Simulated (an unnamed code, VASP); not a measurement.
**TaS: VASP beside the unnamed code**

The input INCAR:

```
SYSTEM = TaS
  PREC = Accurate
  ENCUT = 520
  EDIFF = 1E-6
  ISMEAR = 0
  SIGMA = 0.15
  LREAL = .False.
  LASPH = .True.
  NELM = 100
  ALGO = Fast
  ISIF = 2
  LWAVE = .False.
  LCHARG = .False.
  GGA = CA
  NBANDS = 16
```

Contents of KPOINTS:

```
regular mesh
0
Gamma
  18 18 16
  0 0 0
```

Contents of POSCAR:

```
TaS
1.0
    3.3733576165      0.0000000000      0.0000000000
   -1.6866788082      2.9214133919      0.0000000000
    0.0000000000      0.0000000000      3.1525042827
Ta S
1 1
Direct
    0.6666666667      0.3333333333      0.0000000000
    0.0000000000      0.0000000000      0.5000000000
```

Input for the unnamed code:

```yaml
crystal:
  lattice:
    - [3.3733576165, 0.0, 0.0]
    - [-1.6866788082, 2.9214133919, 0.0]
    - [0.0, 0.0, 3.1525042827]
  atoms:
    - { symbol: Ta, position: [0.6666666667, 0.3333333333, 0.0] }
    - { symbol: S, position: [0.0, 0.0, 0.5] }
basis:
  ecutwfc: 420
kpoints:
  mp_grid: { grid: [18, 18, 16] }
hamiltonian:
  xc: lda
scf:
  occupations: { method: gaussian, width: 0.15 }
output:
  forces: true
  stress: true
  eigenvalues: true
```

Alike in both runs: task single point; functional LDA; k mesh 18 × 18 × 16; occupations gaussian, width 0.15 eV; no spin polarisation.

```csv
,VASP,unnamed code
version,VASP 6.6.1,unnamed code
potentials or method,"VASP PAW LDA potentials, release 64 (Ta_pv, S)","scalar-relativistic, plane waves, PAW"
plane-wave cutoff (eV),520,420
valence electrons in the cell,17,19
```

|  | VASP | unnamed code | unnamed code less VASP |
| --- | --- | --- | --- |
| gap on the k mesh at the Fermi level (eV) | none | none | - |
| pressure (GPa) | -7.6 | -8.4 | -0.75 |
| largest component of the traceless stress (GPa) | 9.25 | 9.11 | -0.140 |

A gap of «none» marks a metal or a gap that the smearing closes. The two sets of potentials don't hold the same shells in valence.

Spin-orbit coupling is left out, which matters for the levels of Ta.
